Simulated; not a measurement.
Molecular dynamics on a 2×2×1 supercell (12 atoms) of CdI₂ (P-3m1), relaxed with r2SCAN+rVV10. Forces come from PBEsol: a Langevin thermostat at fixed volume, 1300 K, steps of 1.5 fs. Classical nuclei, no spin polarisation; a few dozen steps show the first response, not equilibrium.

```yaml
crystal:
  lattice:
    - [8.4967137897, -1.0e-10, 0.0]
    - [-4.2483568948, 7.3583699906, 0.0]
    - [0.0, 0.0, 6.8844151716]
  atoms:
    - { symbol: Cd, position: [0.0, 0.0, 0.0] }
    - { symbol: I, position: [0.1666666667, 0.3333333333, 0.249559232] }
    - { symbol: I, position: [0.3333333333, 0.1666666667, 0.750440768] }
    - { symbol: Cd, position: [0.0, 0.5, 0.0] }
    - { symbol: I, position: [0.1666666667, 0.8333333333, 0.249559232] }
    - { symbol: I, position: [0.3333333333, 0.6666666667, 0.750440768] }
    - { symbol: Cd, position: [0.5, 0.0, 0.0] }
    - { symbol: I, position: [0.6666666667, 0.3333333333, 0.249559232] }
    - { symbol: I, position: [0.8333333333, 0.1666666667, 0.750440768] }
    - { symbol: Cd, position: [0.5, 0.5, 0.0] }
    - { symbol: I, position: [0.6666666667, 0.8333333333, 0.249559232] }
    - { symbol: I, position: [0.8333333333, 0.6666666667, 0.750440768] }
kpoints:
  mp_grid: { grid: [3, 3, 2] }
hamiltonian:
  xc: pbesol
scf:
  occupations: { method: fermi_dirac, width: 0.112 }
md:
  ensemble: nvt_langevin
  temperature: 1300
  timestep: 1.5
  n_steps: 40
  initial_velocities: maxwell_boltzmann
  seed: 1931
```

Run as `dft run input.yaml --threads 4 --pin off --max-ram 3686MiB --backend cpu --events-out ev --progress --plain --runs-dir out`. It ended after 7.6 min on 4 threads of Arm Neoverse N1, on a shared host; peak host memory 1.8 GiB.

```tsv
step	t (fs)	T (K)	free energy F from step 0 (meV/atom)	kinetic energy (meV/atom)	largest force (eV/Å)
0	0	1192	0.0	154.0	0.14
1	1.5	1063	0.2	137.4	0.17
2	3	1118	0.4	144.6	0.19
3	4.5	1140	0.8	147.4	0.21
4	6	1174	1.4	151.7	0.23
5	7.5	1181	2.1	152.6	0.26
6	9	1138	2.8	147.0	0.29
7	10.5	1091	3.6	141.0	0.31
8	12	1086	4.5	140.4	0.34
9	13.5	1167	5.4	150.8	0.36
10	15	1183	6.5	152.9	0.38
11	16.5	1234	7.6	159.4	0.40
12	18	1309	8.9	169.2	0.42
13	19.5	1406	10.2	181.7	0.44
14	21	1492	11.5	192.8	0.45
15	22.5	1463	13.0	189.2	0.47
16	24	1456	14.4	188.2	0.49
17	25.5	1466	15.9	189.5	0.50
18	27	1321	17.4	170.7	0.51
19	28.5	1311	18.9	169.4	0.52
20	30	1229	20.4	158.9	0.53
21	31.5	1133	21.9	146.5	0.53
```

The temperature starts at 1192 K, is lowest at step 1 (1063 K, 1.5 fs) and ends at 1133 K. By the last step the atoms have moved 0.15 Å in the root mean square, the drift of the whole cell taken out, 0.26 Å at most. The job's limit cut the run after 21 of 40 steps.

Positions (Å) and forces (eV/Å) at step 21:
```
Cd   0.042  -0.006  -0.036     0.011   0.150   0.062
I    0.005   2.531   1.730    -0.037  -0.098  -0.230
I    2.131   1.243   5.032    -0.131   0.003   0.518
Cd  -2.038   3.741   0.059    -0.044  -0.215   0.269
I   -2.239   6.115   1.876     0.117   0.015  -0.514
I    0.007   4.916   5.209     0.222  -0.114  -0.041
Cd   4.203  -0.021  -0.163     0.071   0.228   0.288
I    4.078   2.286   1.807     0.304   0.068  -0.390
I    6.400   1.236   5.096     0.052   0.022   0.360
Cd   2.245   3.657   0.075    -0.161   0.088  -0.012
I    2.132   6.265   1.669    -0.069  -0.196  -0.186
I    4.410   4.832   5.284    -0.336   0.050  -0.124
```
